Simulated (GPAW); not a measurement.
# YN (Fm-3m) in GPAW: settings compared

One crystal, YN, is run at these levels: LDA, r2SCAN, PBE; tasks: band structure, equation of state.

Everything below comes from runs of GPAW 26.7.0. Logs are shortened: lines on timing, memory, paths and dates and some standing lists are left out, and cuts for length are marked. The log counts tension as positive stress, the text compression.

## 1. The crystal as given

Symmetry: Fm-3m, No. 225, cubic system. Conventional cell: a = 4.877 Å, b = 4.877 Å, c = 4.877 Å, α = 90.00°, β = 90.00°, γ = 90.00°. Y (site symmetry m-3m) is surrounded by 6 N at 2.44 Å. Around N (site symmetry m-3m) lie 6 Y at 2.44 Å.

## 2. Band structure, LDA

run.py

```python
from ase import Atoms
from ase.dft.bandgap import bandgap
from ase.io import write
from ase.units import GPa
from gpaw import GPAW, PW

atoms = Atoms(['Y', 'N'],
              cell=[[0.0, 2.4385, 2.4385],
                    [2.4385, 0.0, 2.4385],
                    [2.4385, 2.4385, 0.0]],
              scaled_positions=[[0.0, 0.0, 0.0],
                                [0.5, 0.5, 0.5]],
              pbc=True)

calc = GPAW(mode=PW(800),
            xc='LDA',
            kpts={'size': (9, 9, 9), 'gamma': True},
            occupations={'name': 'fermi-dirac', 'width': 0.05},
            nbands=18,
            convergence={'density': 1e-05, 'energy': 1e-05},
            maxiter=150,
            txt='gpaw.txt')
atoms.calc = calc
energy = atoms.get_potential_energy()
forces = atoms.get_forces()
stress = atoms.get_stress()
calc.write('gs.gpw')
write('result.traj', atoms)
print(f'Energy: {energy:.6f} eV')
print('Forces (eV/A):')
print(forces.round(4))
print('Stress (GPa):', (stress / GPa).round(3))
print('Fermi level:', round(calc.get_fermi_level(), 4), 'eV')
print(f'Gap: {bandgap(calc)[0]:.4f} eV, direct: {bandgap(calc, direct=True)[0]:.4f} eV')

path = atoms.cell.bandpath('GXWKGLUWLK,UX', npoints=100, eps=1e-4)
bs_calc = calc.fixed_density(kpts=path, symmetry='off', nbands=27,
                             convergence={'bands': 'CBM+6.0', 'eigenstates': 1e-6}, txt='bands.txt')
bs = bs_calc.band_structure()
bs.write('bs.json')
print(f'Gap on the path: {bandgap(bs_calc)[0]:.4f} eV')
```

Potentials or basis: the program's PAW data sets (release 1.2.1) made for this functional, pw.

Command:

```
$ OMP_NUM_THREADS=1 python run.py
```

gpaw.txt:

```text
__  _  _
 | _ |_)|_||  |
 |__||  | ||/\| - 26.7.0

Input parameters:
  mode=PW(ecut=800.0),
  convergence={'density': 1e-05, 'energy': 1e-05},
  kpts=MonkhorstPack(size=(9, 9, 9), gamma=True),
  maxiter=150,
  nbands=18,
  occupations=Occupations(name='fermi-dirac', width=0.05),
  xc=XC(name='LDA')

Diagonalizing LCAO Hamiltonian
Converting LCAO to pw mode

               N

       Y

Atoms  # Å, Bohr magnetons
|   | symbol |        x |        y |        z |    initial magnetic moments |
|---|--------|----------|----------|----------|-----------------------------|
| 0 |      Y | 0.000000 | 0.000000 | 0.000000 | ( 0.0000,  0.0000,  0.0000) |
| 1 |      N | 2.438500 | 2.438500 | 2.438500 | ( 0.0000,  0.0000,  0.0000) |

Unit cell  # Å
| periodic |        x |        y |        z |  lengths |    angles |
|----------|----------|----------|----------|----------|-----------|
|      yes | 0.000000 | 2.438500 | 2.438500 | 3.448560 | 60.000000 |
|      yes | 2.438500 | 0.000000 | 2.438500 | 3.448560 | 60.000000 |
|      yes | 2.438500 | 2.438500 | 0.000000 | 3.448560 | 60.000000 |

Number of symmetries: 48
Symmetry operations  # r_c * U_cc + t_c -> r_c
|    | kind |            matrix            |
|----|------|------------------------------|
|  0 |  σ   |  1, 0, 0,  1, 0,-1,  1,-1, 0 |
|  1 |  C2  |  1, 0, 0,  1,-1, 0,  1, 0,-1 |
|  2 |  E   |  1, 0, 0,  0, 1, 0,  0, 0, 1 |
|  3 |  σ   |  1, 0, 0,  0, 0, 1,  0, 1, 0 |
|  4 |  C4  |  1, 0,-1,  1, 0, 0,  1,-1, 0 |
|  5 |  S6  |  1, 0,-1,  1,-1, 0,  1, 0, 0 |
|  6 |  σ   |  1, 0,-1,  0, 1,-1,  0, 0,-1 |
|  7 |  C3  |  1, 0,-1,  0, 0,-1,  0, 1,-1 |
|  8 |  S6  |  1,-1, 0,  1, 0, 0,  1, 0,-1 |
|  9 |  C4  |  1,-1, 0,  1, 0,-1,  1, 0, 0 |
| 10 |  C3  |  1,-1, 0,  0,-1, 1,  0,-1, 0 |
| 11 |  σ   |  1,-1, 0,  0,-1, 0,  0,-1, 1 |
| 12 |  σ   |  0, 1, 0,  1, 0, 0,  0, 0, 1 |
| 13 |  C4  |  0, 1, 0,  0, 1,-1, -1, 1, 0 |
| 14 |  C3  |  0, 1, 0,  0, 0, 1,  1, 0, 0 |
| 15 |  S6  |  0, 1, 0, -1, 1, 0,  0, 1,-1 |
| 16 |  C2  |  0, 1,-1,  1, 0,-1,  0, 0,-1 |
| 17 |  σ   |  0, 1,-1,  0, 1, 0, -1, 1, 0 |
| 18 |  S4  |  0, 1,-1,  0, 0,-1,  1, 0,-1 |
| 19 |  C4  |  0, 1,-1, -1, 1, 0,  0, 1, 0 |
| 20 |  C3  |  0, 0, 1,  1, 0, 0,  0, 1, 0 |
| 21 |  σ   |  0, 0, 1,  0, 1, 0,  1, 0, 0 |
| 22 |  S6  |  0, 0, 1,  0,-1, 1, -1, 0, 1 |
| 23 |  C4  |  0, 0, 1, -1, 0, 1,  0,-1, 1 |
| 24 |  S4  |  0, 0,-1,  1, 0,-1,  0, 1,-1 |
| 25 |  C3  |  0, 0,-1,  0, 1,-1,  1, 0,-1 |
| 26 |  C2  |  0, 0,-1,  0,-1, 0, -1, 0, 0 |
| 27 |  S6  |  0, 0,-1, -1, 0, 0,  0,-1, 0 |
| 28 |  S4  |  0,-1, 1,  1,-1, 0,  0,-1, 0 |
| 29 |  C4  |  0,-1, 1,  0, 0, 1, -1, 0, 1 |
| 30 |  C2  |  0,-1, 1,  0,-1, 0,  1,-1, 0 |
| 31 |  σ   |  0,-1, 1, -1, 0, 1,  0, 0, 1 |
| 32 |  C3  |  0,-1, 0,  1,-1, 0,  0,-1, 1 |
| 33 |  S6  |  0,-1, 0,  0, 0,-1, -1, 0, 0 |
| 34 |  S4  |  0,-1, 0,  0,-1, 1,  1,-1, 0 |
| 35 |  C2  |  0,-1, 0, -1, 0, 0,  0, 0,-1 |
| 36 |  C2  | -1, 1, 0,  0, 1, 0,  0, 1,-1 |
| 37 |  S6  | -1, 1, 0,  0, 1,-1,  0, 1, 0 |
| 38 |  S4  | -1, 1, 0, -1, 0, 1, -1, 0, 0 |
| 39 |  C3  | -1, 1, 0, -1, 0, 0, -1, 0, 1 |
| 40 |  S6  | -1, 0, 1,  0, 0, 1,  0,-1, 1 |
| 41 |  C2  | -1, 0, 1,  0,-1, 1,  0, 0, 1 |
| 42 |  C3  | -1, 0, 1, -1, 1, 0, -1, 0, 0 |
| 43 |  S4  | -1, 0, 1, -1, 0, 0, -1, 1, 0 |
| 44 |  C2  | -1, 0, 0,  0, 0,-1,  0,-1, 0 |
| 45 |  i   | -1, 0, 0,  0,-1, 0,  0, 0,-1 |
| 46 |  σ   | -1, 0, 0, -1, 1, 0, -1, 0, 1 |
| 47 |  C2  | -1, 0, 0, -1, 0, 1, -1, 1, 0 |

BZ-sampling:
  Number of BZ points: 729
  Number of IBZ points: 35

  Monkhorst-Pack size: [9, 9, 9]
  Monkhorst-Pack shift: [0, 0, 0]

K-points  # in reciprocal-cell coordinates
|     |                                coordinates |     weight |
|-----|--------------------------------------------|------------|
|   0 | (  0.00000000,   0.00000000,   0.00000000) | 0.00137174 |
|   1 | (  0.11111111,   0.11111111,   0.00000000) | 0.00823045 |
|   2 | (  0.11111111,   0.11111111,   0.11111111) | 0.01097394 |
|   3 | (  0.22222222,   0.11111111,   0.11111111) | 0.01646091 |
|   4 | (  0.22222222,   0.22222222,   0.00000000) | 0.00823045 |
|   5 | (  0.22222222,   0.22222222,   0.11111111) | 0.03292181 |
|   6 | (  0.22222222,   0.22222222,   0.22222222) | 0.01097394 |
|   7 | (  0.33333333,   0.22222222,   0.11111111) | 0.03292181 |
|   8 | (  0.33333333,   0.22222222,   0.22222222) | 0.03292181 |
|   9 | (  0.33333333,   0.33333333,  -0.33333333) | 0.01646091 |
| ... |                                            |            |
|  34 | (  0.44444444,   0.44444444,   0.44444444) | 0.01097394 |

Plane wave coefficients: 1504
Cutoff: 800.0 eV

Spin-components: 1 (collinear spins)
Bands:           18
Projectors:      11
Spin-degeneracy: 2
Datatype:        complex128

Parallelization:
  kpt:    1
  domain: 1
  band:   1

Density:
  Valence electrons: 16.0
  Components: 1
  Grid points: [24 24 24]
  Charge: 0.0  # |e|

Potential:
  Grid points: [24 24 24]

species:
  Y:
    name:    Yttrium
    Z:       39.0
    valence: 11
    core:    28
    charge:  0.0  # [|e|]
    compensation charges:
      type: gauss
      rc: 0.40  # [Å]
      lmax: 2
    cutoffs:
      filter: 2.39  # [Å]
      core: 1.70  # [Å]
    projectors
    | kind |    occ | energy [eV] | rcut [Å] |
    |------|--------|-------------|----------|
    |   4s |  2.000 |     -47.976 |    1.328 |
    |   5s |  2.000 |      -4.228 |    1.328 |
    |   4p |  6.000 |     -27.951 |    1.318 |
    |   5p |  0.000 |      -1.496 |    1.318 |
    |   4d |  1.000 |      -2.645 |    1.286 |
    |    d |        |      24.567 |    1.286 |

    Using partial waves for Y as LCAO basis

  N:
    name:    Nitrogen
    Z:       7.0
    valence: 5
    core:    2
    charge:  0.0  # [|e|]
    compensation charges:
      type: gauss
      rc: 0.18  # [Å]
      lmax: 2
    cutoffs:
      filter: 1.11  # [Å]
      core: 0.96  # [Å]
    projectors
    | kind |    occ | energy [eV] | rcut [Å] |
    |------|--------|-------------|----------|
    |   2s |  2.000 |     -18.420 |    0.603 |
    |   2p |  3.000 |      -7.237 |    0.529 |
    |    s |        |       8.791 |    0.603 |
    |    p |        |      19.974 |    0.529 |
    |    d |        |       0.000 |    0.577 |

    Using partial waves for N as LCAO basis

Reference energy: -93458.760867  # eV

eigensolver:
  PPCG
  Converge bands: occupied
  niter=2

density mixing:
  MSR1-Mixer
  Pratt-step length: 0.05
  Maximum mixing coefficient: 0.75
  Old densities: 10
  SVD Regularization: 0.005
  Good broyden scale: 1.0
  Trust region scale: 1.0
  Backstep threshold: 4.0
  History deletion threshold: 6.0
  Fourier metric: weight=20.0, sigma=0.015

occupation numbers:
  Fermi-Dirac:
    width: 0.0500  # eV

poisson solver:
  ecut: 6400.0  # eV

xc functional:
  name: None

convergence criteria:
- Maximum integral of absolute [dens]ity change: 1e-05 electrons / valence electron
- Maximum [total energy] change in last 3 cyles: 1e-05 eV / valence electron
- Maximum integral of absolute [eigenst]ate change: 4e-08 eV^2 / valence electron
maximum number of iterations: 150

SCF iterations
|iter     | |      energy | eigst |  dens |
|---------|-|-------------|-------|-------|
|iter:   1| |  -20.370825 | -0.24 |       |
|iter:   2| |  -19.677402 | -2.13 | -0.81 |
|iter:   3| |  -18.289801 | -1.31 | -0.88 |
|iter:   4| |  -18.272459 | -2.66 | -1.49 |
|iter:   5| |  -18.268301 | -3.22 | -1.68 |
|iter:   6| |  -18.267595 | -4.65 | -2.55 |
|iter:   7| |  -18.267597 | -6.01 | -3.19 |
|iter:   8| |  -18.267601c| -7.19 | -3.80 |
|iter:   9| |  -18.267599c| -8.11c| -4.17 |
|iter:  10| |  -18.267599c| -9.25c| -5.32c|

Converged in 10 steps
Energy contributions relative to reference atoms: (reference = -93458.760867)

Energy contributions:
  Kinetic:          12.322461
  Coulomb:         -12.774863
  Zero:             -0.191638
  External:          0.000000
  Xc:              -17.623284
  Entropy:          -0.000550
  Spinorbit:         0.000000
  ----------------------------
  Free energy:     -18.267874
  Extrapolated:    -18.267599

dipole moment: (-18.181918, -18.181918, -18.181918)  # |e|*Ang

Fermi level: 8.248
Eigenvalues  # (at kpt = [0.000, 0.000, 0.000])
| band index |      eig [eV] | occ [0-2] |
|------------|---------------|-----------|
|          0 |       -32.428 |     2.000 |
|          1 |       -12.129 |     2.000 |
|          2 |       -12.129 |     2.000 |
|          3 |       -12.129 |     2.000 |
|          4 |        -4.503 |     2.000 |
|          5 |         8.185 |     1.557 |
[... 8 lines left out ...]
|         14 |        19.010 |     0.000 |
|         15 |        31.709 |     0.000 |
|        ... |               |           |
|         17 |        31.709 |     0.000 |

Gap: 0.164 eV
Transition (v -> c):
  (s=0, k=0, n=7, [0.00, 0.00, 0.00]) -> (s=0, k=30, n=8, [0.44, 0.44, 0.00])
Direct/indirect transitions are different
Direct gap: 0.565 eV
Transition at: (s=0, k=30, n=7, [0.44, 0.44, 0.00])

Forces  # eV/Ang
|        x |        y |        z |
|----------|----------|----------|
| -0.00000 |  0.00000 |  0.00000 |  # Y    0
|  0.00000 | -0.00000 | -0.00000 |  # N    1

Stress tensor  # eV/Ang^3
|         x |        y |         z |
|-----------|----------|-----------|
|  0.045236 | 0.000000 | -0.000000 |
|  0.000000 | 0.045236 |  0.000000 |
| -0.000000 | 0.000000 |  0.045236 |

# Writing to gs.gpw (mode='')
```

Wall time 28 s (1 thread of Intel Xeon 6975P-C (Granite Rapids), shared host); peak memory 0.29 GiB.

Results:

```yaml
Free_energy: -18.2679 eV
Pressure: -7.2 GPa
Band_gap_on_the_k_mesh: 0.16 eV, indirect (least direct gap 0.57 eV)
Band_gap_along_the_path: 0.10 eV, indirect (least direct gap 0.49 eV)
```

Levels at the corners of the path, in eV from the valence-band top:
```tsv
point	band 4	band 5	band 6	band 7	band 8	band 9	band 10	band 11	band 12	band 13
Γ	-20.31	-12.69	0.00	0.00	0.00	3.08	3.08	3.08	4.22	5.12
X	-20.65	-12.24	-1.48	-0.38	-0.38	0.10	6.89	7.34	7.97	7.97
W	-20.74	-11.73	-2.18	-1.54	-1.54	3.97	3.97	7.41	7.98	8.88
K	-20.57	-11.76	-2.21	-1.58	-1.32	2.41	6.26	7.07	7.83	8.74
Γ	-20.31	-12.69	0.00	0.00	0.00	3.08	3.08	3.08	4.22	5.12
L	-20.40	-10.85	-4.13	-2.27	-2.27	5.69	6.38	6.38	6.72	10.26
U	-20.57	-11.76	-2.21	-1.58	-1.32	2.41	6.26	7.07	7.83	8.74
W	-20.74	-11.73	-2.18	-1.54	-1.54	3.97	3.97	7.41	7.98	8.88
L	-20.40	-10.85	-4.13	-2.27	-2.27	5.69	6.38	6.38	6.72	10.26
K	-20.57	-11.76	-2.21	-1.58	-1.32	2.41	6.26	7.07	7.83	8.74
U	-20.57	-11.76	-2.21	-1.58	-1.32	2.41	6.26	7.07	7.83	8.74
X	-20.65	-12.24	-1.48	-0.38	-0.38	0.10	6.89	7.34	7.97	7.97
```

## 3. Equation of state, LDA

run.py

```python
from ase import Atoms
from ase.eos import EquationOfState
from ase.io import Trajectory
from ase.units import GPa
from gpaw import GPAW, PW

atoms = Atoms(['Y', 'N'],
              cell=[[0.0, 2.4385, 2.4385],
                    [2.4385, 0.0, 2.4385],
                    [2.4385, 2.4385, 0.0]],
              scaled_positions=[[0.0, 0.0, 0.0],
                                [0.5, 0.5, 0.5]],
              pbc=True)

traj = Trajectory('eos.traj', 'w')
volumes, energies = [], []
for x in [0.94, 0.96, 0.98, 1.0, 1.02, 1.04, 1.06]:
    a = atoms.copy()
    a.set_cell(atoms.cell * x**(1 / 3), scale_atoms=True)
    calc = GPAW(mode=PW(800),
                xc='LDA',
                kpts={'size': (9, 9, 9), 'gamma': True},
                occupations={'name': 'fermi-dirac', 'width': 0.05},
                nbands=18,
                convergence={'density': 1e-05, 'energy': 1e-05},
                maxiter=150,
                txt=f'eos-{x:.2f}.txt')
    a.calc = calc
    energies.append(a.get_potential_energy(force_consistent=True))
    volumes.append(a.get_volume())
    p = -a.get_stress()[:3].mean() / GPa
    calc.write(f'eos-{x:.2f}.gpw')
    traj.write(a)
    print(f'{x:.2f} {volumes[-1]:10.4f} A^3 {energies[-1]:14.6f} eV {p:9.3f} GPa', flush=True)

v0, e0, B = EquationOfState(volumes, energies, eos='birchmurnaghan').fit()
print(f'V0 = {v0:.4f} A^3, E0 = {e0:.6f} eV, B0 = {B / GPa:.2f} GPa')
```

Potentials or basis: the program's PAW data sets (release 1.2.1) made for this functional, pw.

Command:

```
$ OMP_NUM_THREADS=1 python run.py
```

Run time: 75 s. Hardware: 1 thread of Intel Xeon 6975P-C (Granite Rapids), shared host; peak memory 0.22 GiB.

The run converged. Its results:

- Equilibrium volume: 13.92 Å³/atom
- Bulk modulus: 182 GPa
- Pressure derivative of the bulk modulus: 4.1

Energy against volume, from the lowest point:
```csv
volume (Å³/atom),energy (meV/atom)
13.630,3.68
13.920,0.00
14.210,3.20
14.500,12.62
14.790,27.51
15.080,47.40
15.370,71.83
```

LDA usually gives volumes a few per cent too small. Zero-point motion and thermal expansion aren't in these numbers.

## 4. Band structure, r2SCAN

run.py

```python
from ase import Atoms
from ase.dft.bandgap import bandgap
from ase.io import write
from ase.units import GPa
from gpaw import GPAW, PW

atoms = Atoms(['Y', 'N'],
              cell=[[0.0, 2.4385, 2.4385],
                    [2.4385, 0.0, 2.4385],
                    [2.4385, 2.4385, 0.0]],
              scaled_positions=[[0.0, 0.0, 0.0],
                                [0.5, 0.5, 0.5]],
              pbc=True)

calc = GPAW(mode=PW(800),
            xc='MGGA_X_R2SCAN+MGGA_C_R2SCAN',
            kpts={'size': (9, 9, 9), 'gamma': True},
            occupations={'name': 'fermi-dirac', 'width': 0.05},
            nbands=18,
            convergence={'density': 1e-05, 'energy': 1e-05},
            maxiter=150,
            txt='gpaw.txt')
atoms.calc = calc
energy = atoms.get_potential_energy()
forces = atoms.get_forces()
stress = atoms.get_stress()
calc.write('gs.gpw')
write('result.traj', atoms)
print(f'Energy: {energy:.6f} eV')
print('Forces (eV/A):')
print(forces.round(4))
print('Stress (GPa):', (stress / GPa).round(3))
print('Fermi level:', round(calc.get_fermi_level(), 4), 'eV')
print(f'Gap: {bandgap(calc)[0]:.4f} eV, direct: {bandgap(calc, direct=True)[0]:.4f} eV')

path = atoms.cell.bandpath('GXWKGLUWLK,UX', npoints=100, eps=1e-4)
bs_calc = calc.fixed_density(kpts=path, symmetry='off', nbands=27,
                             convergence={'bands': 'CBM+6.0', 'eigenstates': 1e-6}, txt='bands.txt')
bs = bs_calc.band_structure()
bs.write('bs.json')
print(f'Gap on the path: {bandgap(bs_calc)[0]:.4f} eV')
```

Potentials or basis: GPAW PAW data sets (gpaw-data 1.2.1), pw.

Command:

```
$ OMP_NUM_THREADS=1 python run.py
```

Run time: 82 s. Hardware: 1 thread of Intel Xeon 6975P-C (Granite Rapids), shared host; peak memory 0.39 GiB.

It converged, with:

```yaml
Free_energy: -29.0323 eV
Pressure: 1.2 GPa
Band_gap_on_the_k_mesh: 0.64 eV, indirect (least direct gap 1.05 eV)
Band_gap_along_the_path: 0.58 eV, indirect (least direct gap 0.97 eV)
```

Levels at the corners of the path, in eV from the valence-band top:
| point | band 6 | band 7 | band 8 | band 9 | band 10 | band 11 |
| --- | --- | --- | --- | --- | --- | --- |
| Γ | 0.00 | 0.00 | 0.00 | 3.58 | 3.58 | 3.58 |
| X | -1.51 | -0.39 | -0.39 | 0.58 | 7.34 | 7.84 |
| W | -2.20 | -1.53 | -1.53 | 4.48 | 4.48 | 7.86 |
| K | -2.18 | -1.59 | -1.35 | 2.88 | 6.84 | 7.57 |
| Γ | 0.00 | 0.00 | 0.00 | 3.58 | 3.58 | 3.58 |
| L | -4.07 | -2.31 | -2.31 | 6.27 | 6.91 | 6.91 |
| U | -2.18 | -1.59 | -1.35 | 2.88 | 6.84 | 7.57 |
| W | -2.20 | -1.53 | -1.53 | 4.48 | 4.48 | 7.86 |
| L | -4.07 | -2.31 | -2.31 | 6.27 | 6.91 | 6.91 |
| K | -2.18 | -1.59 | -1.35 | 2.88 | 6.84 | 7.57 |
| U | -2.18 | -1.59 | -1.35 | 2.88 | 6.84 | 7.57 |
| X | -1.51 | -0.39 | -0.39 | 0.58 | 7.34 | 7.84 |

Caveat: the PAW data sets were made with another functional, which shifts forces and pressure a little. r2SCAN opens gaps a little over a GGA but as a rule still falls short of measured ones.

(Part 1 of 3 ends here.)
